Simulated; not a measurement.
## Strain response of TiAu

Level of theory: DFT r2SCAN, scalar-relativistic, plane waves, PAW. (500 eV cutoff, 16×16×16 k-mesh, Gaussian smearing of 0.10 eV, no spin polarisation)

Reference structure (relaxed):

```
Ti Au
1.0
     3.24189    0.00000    0.00000
     0.00000    3.24189    0.00000
     0.00000    0.00000    3.24189
Ti Au
1 1
Cartesian
  1.6209 1.6209 1.6209
  0.0000 0.0000 0.0000
```

Deformation: c alone is stretched, the rest of the cell is held and the atoms relax, all within the symmetry that the strain leaves. Energies are extrapolated to zero smearing. Stress is positive in compression, on the Cartesian axes of the cell above.

Spin–orbit coupling is left out, which can shift energies with elements as heavy as these.

| strain (%) | ΔE (meV/atom) | a (Å) | b (Å) | c (Å) | σxx (GPa) | σyy (GPa) | σzz (GPa) |
| --- | --- | --- | --- | --- | --- | --- | --- |
| -6.0 | 29.5 | 3.242 | 3.242 | 3.047 | 11.35 | 11.35 | 10.05 |
| -4.0 | 12.2 | 3.242 | 3.242 | 3.112 | 7.14 | 7.14 | 6.33 |
| -2.0 | 2.7 | 3.242 | 3.242 | 3.177 | 3.37 | 3.37 | 2.90 |
| +0.0 | 0.0 | 3.242 | 3.242 | 3.242 | -0.07 | -0.07 | -0.07 |
| +2.0 | 3.0 | 3.242 | 3.242 | 3.307 | -3.17 | -3.17 | -2.67 |
| +4.0 | 11.2 | 3.242 | 3.242 | 3.372 | -5.90 | -5.90 | -5.13 |
| +6.0 | 24.7 | 3.242 | 3.242 | 3.436 | -8.31 | -8.31 | -7.42 |

Timing: 7 of the runs behind this (r2SCAN single point; inputs of 2 atoms) took 13 to 36 s of wall time each (median 28 s), on one thread of Arm Neoverse V1 or Arm Neoverse V2. Launch command: `dft run input.yaml --threads 1 --pin off --max-ram 2560MiB --backend cpu --events-out ev --progress --plain --runs-dir out`. The hosts were shared with other jobs. The program was a development build.
